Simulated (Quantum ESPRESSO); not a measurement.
The system is HfPbO3.

```
Pb Hf O
1.0
     4.15548    0.00000    0.00000
     0.00000    4.15548    0.00000
     0.00000    0.00000    4.15548
Pb Hf O
1 1 3
Direct
  0.00000 0.00000 0.00000
  0.50000 0.50000 0.50000
  0.50000 0.50000 0.00000
  0.50000 0.00000 0.50000
  0.00000 0.50000 0.50000
```

The cell comes from a database or a generator and needn't be the stable form of this composition.

Base run:

* Program: Quantum ESPRESSO 7.5
* Functional: PBEsol
* Potentials or basis: GBRV 1.5 PBEsol
* Cutoff: 612 eV
* Density cutoff: 4898 eV
* k mesh: 7 × 7 × 7
* Occupations: fermi-dirac, width 0.05 eV
* Spin: no spin polarisation
* Hubbard terms: Hf d U = 3 eV

Its results: band gap on the k mesh 2.57 eV, indirect (least direct gap 2.73 eV); pressure -3.3 GPa.

Problem. The run is repeated on the same cell with these changes: hubbard terms from Hf d U = 3 eV to Hf d U = 1 eV. What comes out?

Solution. Band gap on the k mesh 2.60 eV, indirect (least direct gap 2.75 eV); pressure -4.7 GPa.

Caveats: spin-orbit coupling is left out, which as a rule narrows the gap of such compounds by several tenths of an eV; an odd mesh through Γ misses points on the zone boundary, where band edges often lie.

Timing: of two timed runs behind this (PBEsol+U single point; inputs of 5 atoms), the shorter needed 36 s of wall time and the longer 37 s, on 2 MPI ranks of AMD EPYC 7R43 (Zen 3). Launch command: `OMP_NUM_THREADS=1 mpirun -n 2 pw.x -nk 2 -in pw.in > pw.out`. The hosts were shared with other jobs, which can slow a run.
